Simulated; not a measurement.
Independent-particle absorption of CsAu (Pm-3m, a = 4.373 Å, b = 4.373 Å, c = 4.373 Å, α = 90.00°, β = 90.00°, γ = 90.00°), no local fields or excitons, 0.1 eV broadening. Method: DFT PBE, scalar-relativistic, plane waves, PAW.

Settings: cutoff 420 eV, Γ-centred mesh 6×6×6 on the computed 2-atom cell, Gaussian smearing of 0.02 eV; no spin polarisation. The spectrum is summed on a 9×9×9 mesh.

```yaml
crystal:
  lattice:
    - [4.37288, 0.00000, 0.00000]
    - [0.00000, 4.37288, 0.00000]
    - [0.00000, 0.00000, 4.37288]
  atoms:
    - { symbol: Cs, position: [0.50000, 0.50000, 0.50000] }
    - { symbol: Au, position: [0.00000, 0.00000, 0.00000] }
```

| photon energy (eV) | ε2,xx |
| --- | --- |
| 0.0 | 0.00 |
| 0.4 | 0.00 |
| 0.6 | 0.00 |
| 1.0 | 0.00 |
| 1.4 | 0.00 |
| 1.6 | 0.00 |
| 2.0 | 1.71 |
| 2.2 | 3.35 |
| 2.6 | 4.78 |
| 3.0 | 6.24 |
| 3.2 | 7.94 |
| 3.6 | 9.14 |
| 4.0 | 6.55 |
| 4.2 | 5.74 |
| 4.6 | 5.29 |
| 4.8 | 3.91 |
| 5.2 | 2.66 |
| 5.6 | 2.30 |
| 5.8 | 2.48 |
| 6.2 | 2.42 |
| 6.6 | 2.74 |
| 6.8 | 2.83 |
| 7.2 | 1.80 |
| 7.4 | 1.28 |
| 7.8 | 0.61 |
| 8.2 | 0.59 |
| 8.4 | 0.60 |
| 8.8 | 0.59 |
| 9.2 | 0.66 |
| 9.4 | 0.81 |
| 9.8 | 0.94 |
| 10.0 | 0.80 |
| 10.4 | 1.25 |
| 10.8 | 2.07 |
| 11.0 | 1.69 |
| 11.4 | 1.42 |

The strongest peak lies near 3.8 eV. ε∞ (xx, yy, zz) = 6.1, 6.1, 6.1.

Cost: 1 run of about 0.78 core-minutes, on Intel Xeon Processor @ 2.50GHz (Skylake/Cascade Lake) (shared hosts).